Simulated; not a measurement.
Task: a comparison of functionals at one structure of ZrN, space group P-3m1, with the program through its Python package. Give the script and its output. Level of theory (first run): LDA, PAW, cutoff 550 eV, 8×8×4 k-points, cold smearing of 0.05 eV. The script varies functional: lda, pbesol, blyp.

```yaml
crystal:
  lattice:
    - [3.20902, 0.00000, 0.00000]
    - [-1.60451, 2.77909, 0.00000]
    - [0.00000, 0.00000, 5.51692]
  atoms:
    - { symbol: Zr, position: [0.66667, 0.33333, 0.74527] }
    - { symbol: Zr, position: [0.33333, 0.66667, 0.25473] }
    - { symbol: N, position: [0.00000, 0.00000, 0.00000] }
    - { symbol: N, position: [0.00000, 0.00000, 0.50000] }
```

`run_xc.py`
```python
# -*- coding: utf-8 -*-
"""One structure of ZrN under several functionals."""

from dataclasses import dataclass

import dft as az


@dataclass(frozen=True)
class Options:
    cutoff: int = 550
    filling: str = "cold"
    sigma: float = 0.05
    k_length: int = 22


settings = Options()

system = (
    az.Lattice.from_parameters(3.209022, 3.209022, 5.516919, alpha=90, beta=90, gamma=120)
    .space_group(164)
    .atom("Zr", (2 / 3, 1 / 3, 0.74527))
    .atom("N", (0.0, 0.0, 0.0))
    .atom("N", (0.0, 0.0, 0.5))
)

base = (
    system.calculation()
    .basis(settings.cutoff)
    .occupations(settings.filling, width=settings.sigma)
    .kpoints(length=settings.k_length)
)

rows = []
for value in ["lda", "pbesol", "blyp"]:
    r = base.functional(value).run(threads=1).report
    rows.append((value, r["free_energy_ev"] / len(r["lattice"]["sites"]), r["n_iterations"], r["n_kpoints"]))

print("  functional   F/atom (eV)    iterations      k-points")
for row in rows:
    print(f"{str(row[0]):>12s}  {row[1]:12.5f}  {row[2]:12d}  {row[3]:12d}")
```

`python run_xc.py` gives:
```text
  functional   F/atom (eV)    iterations      k-points
         lda   -2227.58196             7            35
      pbesol   -2255.41837             7            35
        blyp   -2292.61146             8            35
```

Notes:
- Spin is left out of this run.
- BLYP can be off by several per cent in the lattices of metals, and by several GPa in the pressure at a fixed cell.
- The mesh is modest for a metal, so energies can be off by several to tens of meV an atom and pressures by half a GPa or more; differences at equal mesh fare better.
- The structure comes from a database of computed cells and needn't be a stable or known phase.
- Total energies of different functionals can't be compared; pressures, moments and gaps at this one structure can.
- Hardware and time: 8.1 s on 1 thread of Arm Neoverse V1, on a shared host, peak memory 0.4 GiB.
